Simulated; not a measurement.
Set up this calculation, as the native input.

- Task: phonons
- Functional: PBEsol
- Potentials or basis: all-electron LAPW, scalar-relativistic
- Cutoff: 232 eV (chosen from the basis error)
- Basis error allowed: 0.001 eV/atom
- k mesh: 6 × 6 × 6
- Occupations: fermi-dirac, width 0.05 eV
- Spin: no spin polarisation

Crystal: AgBr.

```xyz
2
Lattice="0.0000 2.8702 2.8702 2.8702 0.0000 2.8702 2.8702 2.8702 0.0000" Properties=species:S:1:pos:R:3 pbc="T T T"
Ag    0.0000    0.0000    0.0000
Br    2.8702    2.8702    2.8702
```

The input as run:

input.yaml

```yaml
crystal:
  lattice:
    - [0.0, 2.87015, 2.87015]
    - [2.87015, 0.0, 2.87015]
    - [2.87015, 2.87015, 0.0]
  atoms:
    - { symbol: Ag, position: [0.0, 0.0, 0.0] }
    - { symbol: Br, position: [0.5, 0.5, 0.5] }
kpoints:
  mp_grid: { grid: [6, 6, 6] }
scf:
  occupations: { method: fermi_dirac, width: 0.05 }
hamiltonian:
  xc: pbesol
  pseudopotentials: { kind: all_electron, lapw: { basis_error: 0.001 } }
output: {}
phonons:
  method: fd
  supercell: [1, 1, 1]
```

Potentials or basis: all-electron LAPW, scalar-relativistic.

Run with:

```console
$ dft run input.yaml --threads 1 --pin off --max-ram 3072MiB --backend cpu --events-out ev --progress --plain --runs-dir out
```

Results of the run:

```yaml
Band_gap_on_the_k_mesh: 0.50 eV, indirect (least direct gap 2.45 eV)
Highest_phonon_frequency_at_Γ_LO-TO_splitting_left_out: 74 cm⁻¹
```

Run time: 24 s on 1 thread of Arm Neoverse V1, on a shared host, peak memory 0.3 GiB.
